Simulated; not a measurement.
Density of states of MgBr2 (P-3m1, a = 3.819 Å, b = 3.819 Å, c = 6.597 Å, α = 90.00°, β = 90.00°, γ = 120.00°), in states per eV and primitive cell, averaged over bins of 0.3 eV. Computed with an electronic-structure code, DFT PBEsol, scalar-relativistic, plane waves, PAW.

Settings: cutoff 420 eV, Γ-centred mesh 6×6×4 on the computed 3-atom cell, Gaussian smearing of 0.02 eV; no spin polarisation.

The cell is relaxed at this level. The states (both spins) are summed by tetrahedra on a 9×9×6 mesh at the self-consistent density. Energies are bin centres; the table starts no lower than −8 eV and ends at 6 eV, or lower where the solved bands end.

The gap is 4.41 eV at this level, with the zero inside it.

```
E − E_F (eV) total Br 4p Mg 3s Br 4s
       -5.50   1.95   1.51   0.39   0.03
       -5.20   4.13   3.23   0.70   0.17
       -4.90   3.35   3.08   0.12   0.07
       -4.60   1.85   1.79   0.01   0.01
       -4.30   1.42   1.36   0.02   0.00
       -4.00   1.99   1.91   0.02   0.00
       -3.70   3.83   3.71   0.02   0.01
       -3.40   3.99   3.88   0.02   0.01
       -3.10   3.70   3.62   0.01   0.01
       -2.80   7.59   7.49   0.01   0.01
       -2.50   5.32   5.26   0.00   0.00
       -2.20   0.90   0.89   0.00   0.00
       -1.90   0.00   0.00   0.00   0.00
       -1.60   0.00   0.00   0.00   0.00
       -1.30   0.00   0.00   0.00   0.00
       -1.00   0.00   0.00   0.00   0.00
       -0.70   0.00   0.00   0.00   0.00
       -0.40   0.00   0.00   0.00   0.00
       -0.10   0.00   0.00   0.00   0.00
        0.20   0.00   0.00   0.00   0.00
        0.50   0.00   0.00   0.00   0.00
        0.80   0.00   0.00   0.00   0.00
        1.10   0.00   0.00   0.00   0.00
        1.40   0.00   0.00   0.00   0.00
        1.70   0.00   0.00   0.00   0.00
        2.00   0.00   0.00   0.00   0.00
        2.30   0.01   0.00   0.00   0.00
        2.60   0.06   0.01   0.03   0.01
        2.90   0.12   0.02   0.07   0.02
        3.20   0.48   0.09   0.27   0.04
        3.50   1.42   0.26   0.75   0.07
        3.80   2.47   0.48   1.27   0.12
        4.10   2.32   0.45   1.15   0.08
        4.40   1.18   0.04   0.08   0.01
        4.70   2.00   0.04   0.07   0.01
        5.00   1.89   0.05   0.06   0.01
        5.30   1.82   0.06   0.07   0.00
        5.60   3.14   0.10   0.10   0.01
```

The columns after the total are the Löwdin projections on the occupied valence shells of the potentials. The rest of the total lies in shells that are empty in the free atom, which aren't projected, and between the atoms.

The cell holds layers, and where no dispersion correction was added their binding is poorly described.

Cost: 1 run of about 0.47 core-minutes, on Arm Neoverse V1 (shared hosts).